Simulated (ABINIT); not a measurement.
SrGaGeH:

```
Sr Ge Ga H
1.0
     4.25020    0.00000    0.00000
    -2.12510    3.68078    0.00000
     0.00000    0.00000    5.02070
Sr Ge Ga H
1 1 1 1
Cartesian
  0.0000 2.4539 0.0000
  2.1251 1.2269 2.1850
  0.0000 0.0000 2.7950
  0.0000 0.0000 4.5523
```

```yaml
Program: ABINIT 10.8.3 (patched build)
Task: single point
Functional: PBE
Potentials_or_basis: JTH PAW PBE v2.0
Cutoff: 680 eV
k_mesh: 7 × 7 × 6
Occupations: fermi-dirac, width 0.05 eV
Spin: no spin polarisation
```

On this cell: pressure 0.0 GPa; largest force 0.026 eV/Å; band gap on the k mesh 0.41 eV, direct.

The same run follows on a disturbed copy (atoms moved at random, drawn with an rms of 0.05 Å):

```xyz
4
Lattice="4.2502 0.0000 0.0000 -2.1251 3.6808 0.0000 0.0000 0.0000 5.0207" Properties=species:S:1:pos:R:3 pbc="T T T"
Sr   -0.0141    2.4634    0.0195
Ge    2.1133    1.2007    2.1908
Ga   -0.0461   -0.0345    2.8228
H     0.0141   -0.0729    4.5244
```

Problem. What changes?

Solution. The energy moves by +5.1 meV/atom; pressure 0.3 GPa; largest force 0.405 eV/Å; band gap on the k mesh 0.34 eV, direct.

Forces on the atoms (eV/Å):
```
Sr   0.009 -0.158  0.002
Ge  -0.206 -0.051  0.006
Ga   0.269  0.083 -0.290
H   -0.073  0.126  0.283
```

Stress tensor (GPa, compression positive):
```
 0.26 -0.14  0.11
-0.14  0.04  0.12
 0.11  0.12  0.56
```

Caveats: an odd mesh through Γ misses points on the zone boundary, where band edges often lie.

Of two timed runs behind this (PBE single point; inputs of 4 atoms), the shorter took 2.2 min of wall time and the longer 7.5 min, on one thread of Intel Xeon Platinum 8488C (Sapphire Rapids). Launch command: `abinit run.abi > log 2>&1`. The hosts were shared with other jobs, which can slow a run.
